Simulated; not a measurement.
**Straining BiPd**

Theory: DFT PBEsol, scalar-relativistic, plane waves, PAW. (420 eV cutoff, 12×12×10 k-mesh, Gaussian smearing of 0.10 eV, no spin polarisation)

Starting point, cell and atoms relaxed:

```yaml
crystal:
  lattice:
    - [4.25456, 0.00000, 0.00000]
    - [-2.12728, 3.68455, 0.00000]
    - [0.00000, 0.00000, 5.64250]
  atoms:
    - { symbol: Bi, position: [0.33333, 0.66667, 0.25000] }
    - { symbol: Bi, position: [0.66667, 0.33333, 0.75000] }
    - { symbol: Pd, position: [0.00000, 0.00000, 0.00000] }
    - { symbol: Pd, position: [0.00000, 0.00000, 0.50000] }
```

Deformation: biaxial strain in the a-b plane, with the length and tilt of c and the atoms relaxed, all within the symmetry that the strain leaves. Energies are extrapolated to zero smearing. Stress is positive in compression, on the Cartesian axes of the cell above.

Spin–orbit coupling is left out, which can shift energies with elements as heavy as these.

Strains computed: -4.5, -3.0, -1.5, +1.5, +3.0, +4.5 %.

Question: At which strain does the energy stand 14.4 meV/atom over the relaxed crystal with σxx = 3.74, σyy = 3.74, σzz = 0.01 GPa?

Answer: -3.0 %.

Wall times with 4 atoms in the input, where recorded: PBEsol single point, 20 s; PBEsol cell relaxation (6 runs), 1.7 to 2.1 min each. They ran on one thread of Arm Neoverse V1. This isn't a like-for-like benchmark. The hosts were shared, and the program was a development build.
